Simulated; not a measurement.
**MnI2: response to equal strain of all cell vectors**

One table from this session's results is given with a row withheld; the runs are named, their logs left out.

The COD entry's cell or inner coordinates are ideal or old and differ from later refinements, so a difference from it is no clean test against experiment.

Method: DFT r2SCAN, scalar-relativistic, plane waves, PAW.

2 further runs of the same task are left out: 2 set aside as unsound or not needed.

## The system as given

Symmetry: P-3m1, No. 164, trigonal system. Conventional cell: a = 4.159 Å, b = 4.159 Å, c = 7.128 Å, α = 90.00°, β = 90.00°, γ = 120.00°. Mn (site symmetry -3m) has 6 I at 2.92 Å in its first shell of neighbours. I (site symmetry 3m) has 3 Mn at 2.92 Å in its first shell of neighbours.

As a file:

```xyz
3
Lattice="4.1586 0.0000 0.0000 -2.0793 3.6014 0.0000 0.0000 0.0000 7.1285" Properties=species:S:1:pos:R:3 pbc="T T T"
Mn    0.0000    0.0000    0.0000
I     0.0000    2.4010    1.6558
I     2.0793    1.2005    5.4727
```

This cell was relaxed beforehand with the same method: volume 35.59 Å³/atom, gap on the mesh 2.13 eV, site moments up to 4.6 μB.

The unstrained cell comes from an earlier run at this level (3 atoms, E(σ→0) -18962.5330 eV, gap 2.13 eV over the zone).

The first run:

Input file input.yaml:

```yaml
crystal:
  lattice:
    - [4.116985376, 0.0, 0.0]
    - [-2.058492688, 3.5654139226, 0.0]
    - [0.0, 0.0, 7.0572116345]
  atoms:
    - { symbol: Mn, position: [0.0, 0.0, 0.0], spin: 5.03 }
    - { symbol: I, position: [0.3333333333, 0.6666666667, 0.2322828242] }
    - { symbol: I, position: [0.6666666667, 0.3333333333, 0.7677171758] }
basis:
  ecutwfc: 500
kpoints:
  mp_grid: { grid: [6, 6, 4] }
hamiltonian:
  xc: r2scan
scf:
  occupations: { method: gaussian, width: 0.02 }
output:
  forces: true
  stress: true
  eigenvalues: true
  populations: true
  write_density: true
  write_potential: true
  elf: true
  volumetric_format: npy
magnetization:
  spin_polarized: true
relax:
  adjacent_minimum: "off"
  f_tol: 0.008
  max_steps: 40
```

On the command line:

```bash
$ dft run input.yaml --threads 1 --pin off --max-ram 2560MiB --backend cpu --events-out ev --progress --plain --runs-dir out
```

Among the steps run: Strain -1.0 %; The gap over the whole zone at -1.0 %; At +1.0 %; The gap over the whole zone at +1.0 %; Strain -2.0 %; Band edges over the zone at -2.0 %; Strain +2.0 %; Seeking the band edges at +2.0 %; At -3.0 %; Seeking the band edges at -3.0 %; At +3.0 %; Band edges over the zone at +3.0 %.

One of the session's tables, all rows but one given; the rest of the session is left out.

Lengths are those of the vectors of the cell that was run; stresses in GPa:

```
strain (%)  ΔE (meV/atom)  a (Å)  b (Å)  c (Å)
      -3.0           16.7  4.034  4.034  6.915
      -2.0            7.1  4.075  4.075  6.986
      -1.0            1.7  4.117  4.117  7.057
      +0.0            0.0  4.159  4.159  7.128
      +1.0            1.5  4.200  4.200  7.200
      +2.0              ?      ?      ?      ?
      +3.0           12.9  4.283  4.283  7.342
```

Estimate the missing values for strain (%) = +2.0.

Worked estimate for «ΔE (meV/atom)». A straight line through the neighbours (1.0, 1.5) and (3.0, 12.9) gives 1.5 + (12.9 − 1.5) × (2.0 − 1.0) / (3.0 − 1.0) = 7.2; a parabola fitted to 3 rows on both sides gives 5.8.

**Answer.** ΔE (meV/atom): 6.0; a (Å): 4.242; b (Å): 4.242; c (Å): 7.271. In «ΔE (meV/atom)» the line misses by +1.2 and the parabola by -0.2.

ΔE is over the unstrained cell. Stress in GPa, positive in compression, on the Cartesian axes of the input.

To keep in mind: The magnetic state reached may not be the lowest one. Layers here are held mostly by dispersion, which this level lacks, so their spacing and the stiffness across them are unreliable there. Warnings in the runs' records: given moment on shells, stability check not made, stress scf threshold loose.

Cost: 15 timed runs behind this (inputs of 3 atoms) took 38 s to 3.5 min of wall time each (median 75 s), on one thread of Arm Neoverse V2. Among them: r2SCAN single point, 38 s; r2SCAN relaxation (6 runs), 87 s to 1.9 min each; r2SCAN cell relaxation, 3.5 min. This isn't a like-for-like benchmark. The hosts were shared, and the program was a development build.
